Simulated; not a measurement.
Input and command of a plane-wave DFT calculation:

```yaml
crystal:
  lattice:
    - [2.7885870503, 1.6099914841, 3.9394854616]
    - [-2.7885870503, 1.6099914841, 3.9394854616]
    - [0.0, -3.2199829683, 3.9394854616]
  atoms:
    - { symbol: "Y", position: [0.62934334, 0.62934334, 0.62934334] }
    - { symbol: "Y", position: [0.37065666, 0.37065666, 0.37065666] }
    - { symbol: Ge, position: [0.0, 0.0, 0.0] }
    - { symbol: Rh, position: [0.0, 0.0, 0.5] }
    - { symbol: Rh, position: [0.0, 0.5, 0.0] }
    - { symbol: Rh, position: [0.5, 0.0, 0.0] }
basis:
  ecutwfc: 420
kpoints:
  mp_grid: { grid: [12, 12, 12] }
hamiltonian:
  xc: pbe
scf:
  occupations: { method: gaussian, width: 0.1 }
output:
  forces: true
  stress: true
  eigenvalues: true
relax:
  adjacent_minimum: "off"
  f_tol: 0.01
  max_steps: 80
  cell: { stress_tol: 0.05 }
```

```bash
dft run input.yaml --threads 1 --pin off --max-ram 2560MiB --backend cpu --events-out ev --progress --plain --runs-dir out
```

Processor: Arm Neoverse V1, 1 thread, on a host shared with other jobs.

**Question.** Estimate time, memory and problem size.

**Answer.** About 5.9 min on 1 thread of Arm Neoverse V1, on a shared host, peak memory 0.94 GiB. It solves 53 bands at 189 k points (the mesh reduced by symmetry) with about 2155 plane waves (on the last cell), in 37 SCF iterations over 6 ionic steps.
